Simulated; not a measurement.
InGa$_{3}$N$_{4}$: the gap under strain

InGa$_{3}$N$_{4}$, P3m1, a = 3.264 Å, c = 10.713 Å. The structure is a Materials Project entry; whether it is the stable form wasn't checked. The program: PBEsol, PAW, 420 eV, Γ-centred 12×12×4 mesh on 8 atoms, Gaussian smearing 0.02 eV; no spin polarisation. Series: biaxial strain in the a-b plane, c and atoms relaxed; x is the strain in per cent. The gap is sought over the whole zone.

```tsv
x (%)	gap y (eV)
-2.0	0.623
-1.0	0.660
0.0	0.683
1.0	?
2.0	0.689
```

Fit y = E0 + c1 x + c2 x² to the other rows, give the deformation potential for this strain, and predict the missing gap.

Least squares on the rows shown. y = 0.6831 + 0.01648 x − 0.006773 x². The deformation potential is 100 c1 = 1.65 eV per unit strain. At x = 1.0 the fit asked for gives 0.693 eV. The run gave 0.692 eV, so the fit is 0.001 eV too high, a small miss on the scale of the series.

Semilocal functionals give gaps under the measured ones; changes of the gap mostly carry over better.

Cost: 5 runs of about 3.6 core-minutes in all, on AMD EPYC 9R45 (Zen 5) (shared hosts).